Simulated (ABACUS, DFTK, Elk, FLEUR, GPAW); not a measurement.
Li2Se: energy against volume and a worked fit

The structure is cubic, space group Fm-3m (No. 225). The conventional cell has a = 6.005 Å, b = 6.005 Å, c = 6.005 Å, α = 90.00°, β = 90.00°, γ = 90.00°. Se (site symmetry m-3m) has 8 Li at 2.60 Å as nearest neighbours. Li (site symmetry -43m) is surrounded by 4 Se at 2.60 Å.

The cell was scaled at fixed shape and fractions and run with DFTK, PseudoDojo SR PBEsol 0.4.1 standard (PBEsol), cutoff 1170 eV; PBEsol, k mesh 8 × 8 × 8 on the cell of 3 atoms, fermi-dirac occupations of 0.05 eV, no spin polarisation, no spin-orbit coupling. Energies are those that the program minimises, any entropy of the smearing included.

```csv
V (Å³/atom),energy over the lowest row (meV/atom)
16.9623,1.793
17.3232,?
17.6841,0.000
18.0450,1.522
18.4059,4.453
18.7668,8.658
19.1277,14.017
```

Question: Fit the third-order Birch-Murnaghan form, give V0, B0 and B′, and predict the energy left open.

Answer: With y = (V0/V)^(2/3), E = E0 + (9 V0 B0/16) [(y - 1)³ B′ + (y - 1)² (6 - 4y)]. Least squares through the rows shown give V0 = 17.5099 Å³/atom, E0 = -0.187 meV, B0 = 35.18 GPa (1 eV/Å³ = 160.218 GPa) and B′ = 3.89, with a largest miss of 0.002 meV. At V = 17.3232 the form with these constants gives 0.035 meV; the run gave 0.035 meV an atom. Other set-ups at this level, from all their volumes (Å³/atom, GPa): ABACUS, PseudoDojo NC SR 0.4.1 PBEsol standard, plane waves: V0 17.509, B0 35.18; Elk, all-electron APW+lo, large basis: V0 17.505, B0 35.14; FLEUR, all-electron, FLAPW: V0 17.504, B0 35.2; GPAW, PAW data sets generated for this functional: V0 17.589, B0 35.09.

Wall times with 3 atoms in the input, where recorded: PBEsol equation of state in GPAW, 2.3 min on one thread. The times give a sense of scale. The hosts were shared, so the times are rough.
